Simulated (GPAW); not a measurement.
Set up this calculation in GPAW 26.7.0, as an ASE script.

* Task: relaxation of cell and atoms
* Functional: revPBE
* Dispersion: D4
* Potentials or basis: the program's PAW data sets (release 1.2.1) made for this functional
* Cutoff: 600 eV
* Basis: pw
* k mesh: 8 × 8 × 4
* Occupations: fermi-dirac, width 0.05 eV
* Spin: no spin polarisation
* Target pressure: 5 GPa
* Maxiter: 150
* Optimizer: LBFGS
* Fmax: 0.05 eV/Å
* Max steps: 100
* Target pressure: 5 GPa

Re:

```
CELL_PARAMETERS angstrom
2.76080 0.00000 0.00000
-1.38040 2.39092 0.00000
0.00000 0.00000 4.45820
ATOMIC_POSITIONS crystal
Re 0.66667 0.33333 0.75000
Re 0.33333 0.66667 0.25000
```

One way to write it, as run:

run.py

```python
from ase import Atoms
from ase.calculators.mixing import SumCalculator
from ase.filters import FrechetCellFilter
from ase.io import write
from ase.optimize import LBFGS
from ase.units import GPa
from dftd4.ase import DFTD4
from gpaw import GPAW, PW

atoms = Atoms(['Re', 'Re'],
              cell=[[2.7608, 0.0, 0.0],
                    [-1.3804, 2.3909229348, 0.0],
                    [0.0, 0.0, 4.4582]],
              scaled_positions=[[0.6666666667, 0.3333333333, 0.75],
                                [0.3333333333, 0.6666666667, 0.25]],
              pbc=True)

calc = GPAW(mode=PW(600),
            xc='revPBE',
            kpts={'size': (8, 8, 4), 'gamma': True},
            occupations={'name': 'fermi-dirac', 'width': 0.05},
            nbands=26,
            convergence={'density': 1e-05, 'energy': 1e-05},
            maxiter=150,
            txt='gpaw.txt')
atoms.calc = SumCalculator([calc, DFTD4(method='revpbe')])
opt = LBFGS(FrechetCellFilter(atoms, scalar_pressure=5 * GPa), trajectory='relax.traj', logfile='-')
done = opt.run(fmax=0.05, steps=100)
calc.write('gs.gpw')
write('result.traj', atoms)
print('Converged:', done)
print('Cell:', atoms.cell.cellpar().round(4))
print('Volume:', round(atoms.get_volume(), 4))
print(atoms.get_scaled_positions().round(5))
```

Potentials or basis: the program's PAW data sets (release 1.2.1) made for this functional, pw.

Command:

```console
$ OMP_NUM_THREADS=1 python run.py
```

It gave:

```yaml
Relaxed_volume: 14.47 Å³/atom
Relaxed_cell: a = 2.741 Å, b = 2.741 Å, c = 4.447 Å, α = 90.00°, β = 90.00°, γ = 120.00°
Space_group_after_relaxing_to_0.05_Å: P6_3/mmc (No. 194)
Energy_change_on_relaxing_the_enthalpy_is_what_falls: +2.1 meV/atom
Ionic_steps: 4
Pressure_after_relaxing: 5.2 GPa
Band_gap_on_the_k_mesh: none (metal or under the smearing width)
Dispersion_energy_per_atom: -1.038 eV
```

Caveat: the real-space grid changes only in steps as the cell moves; pairwise dispersion overbinds metals, which lowers pressure and volume.

Wall time 41 s on 1 thread of Arm Neoverse V2, with other jobs on the host, peak memory 0.19 GiB.
